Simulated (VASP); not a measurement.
The system is TiRh.

```
CELL_PARAMETERS angstrom
3.11520 0.00000 0.00000
0.00000 3.11520 0.00000
0.00000 0.00000 3.11520
ATOMIC_POSITIONS crystal
Rh 0.00000 0.00000 0.00000
Ti 0.50000 0.50000 0.50000
```

The cell comes from a database or a generator and needn't be the stable form of this composition.

- Program: VASP 6.6.1
- Task: relaxation of cell and atoms
- Functional: LDA
- Potentials or basis: VASP PAW LDA potentials, release 64 (Rh_pv, Ti_sv)
- Cutoff: 600 eV
- k mesh: 8 × 8 × 8
- Occupations: fermi-dirac, width 0.05 eV
- Spin: no spin polarisation

At the start: pressure -12.7 GPa; volume 15.12 Å³/atom.

Question: How do energy, volume and symmetry change on relaxing?

Answer: Over 4 steps the energy falls by 41.0 meV/atom and the volume is 14.15 Å³/atom (-6.4 %); space group Pm-3m (No. 221, to 0.05 Å).

The path:
| step | energy change (eV) | largest force (eV/Å) | pressure (GPa) | volume (Å³) |
| --- | --- | --- | --- | --- |
| 1 | 0.0000 | 0.0000 | -12.75 | 30.23 |
| 2 | 0.1911 | 0.0000 | 31.91 | 25.27 |
| 3 | -0.0818 | 0.0000 | -0.53 | 28.36 |
| 4 | -0.0819 | 0.0000 | -0.08 | 28.30 |

Final structure:
```cif
data_structure
_symmetry_space_group_name_H-M 'P 1'
_symmetry_Int_Tables_number 1
_cell_length_a 3.0474
_cell_length_b 3.0474
_cell_length_c 3.0474
_cell_angle_alpha 90.000
_cell_angle_beta 90.000
_cell_angle_gamma 90.000
_cell_volume 28.30
loop_
_atom_site_label
_atom_site_type_symbol
_atom_site_fract_x
_atom_site_fract_y
_atom_site_fract_z
_atom_site_occupancy
Rh1 Rh 0.00000 0.00000 0.00000 1
Ti1 Ti 0.50000 0.50000 0.50000 1
```

Run time: the LDA cell relaxation behind this (2 atoms in its input) took 39 s (wall time) on one MPI rank of Intel Xeon Platinum 8559C (Emerald Rapids). The command was `mpirun -np 1 vasp_std > vasp.out`. The host was shared, so the time is rough.
